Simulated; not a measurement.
Crystal: Al2O3.

```xyz
5
Lattice="1.5008 0.8665 5.7667 -1.5008 0.8665 5.7667 0.0000 -1.7330 5.7667" Properties=species:S:1:pos:R:3 pbc="T T T"
Al    0.0000    0.0000    5.3066
Al    0.0000    0.0000   13.9623
O     0.0000    0.0000    3.3475
O     0.0000    0.0000    7.2293
O     0.0000    0.0000   16.8128
```

Measurements of this composition are mostly on another form, of space group No. 167.

Base run:

| Item | Value |
| --- | --- |
| Program | unnamed code |
| Functional | PBEsol |
| Potentials or basis | all-electron LAPW, scalar-relativistic |
| Cutoff | 439 eV |
| Density cutoff | 1756 eV |
| Basis error allowed | 0.002 eV/atom |
| k mesh | 10 × 10 × 10 |
| Occupations | fermi-dirac, width 0.05 eV |
| Spin | no spin polarisation |

Its results: band gap on the k mesh 4.19 eV, direct; pressure 2.6 GPa; largest force 0.062 eV/Å.

**Question.** The run is repeated on the same cell with these changes: functional from PBEsol to r2SCAN. What comes out?

**Answer.** Band gap on the k mesh 5.10 eV, direct; pressure 0.8 GPa; largest force 0.020 eV/Å.

r2SCAN gives the wider gap, since meta-GGAs in the generalised Kohn-Sham scheme recover part of the derivative discontinuity.

Not every run made on this cell is shown here.

Wall-clock times with 5 atoms in the input: PBEsol band structure, 17 s; r2SCAN band structure, 19 s. They ran on 4 threads of Intel Xeon 6975P-C (Granite Rapids). This isn't a like-for-like benchmark. The hosts were shared with other jobs. The program was a development build.
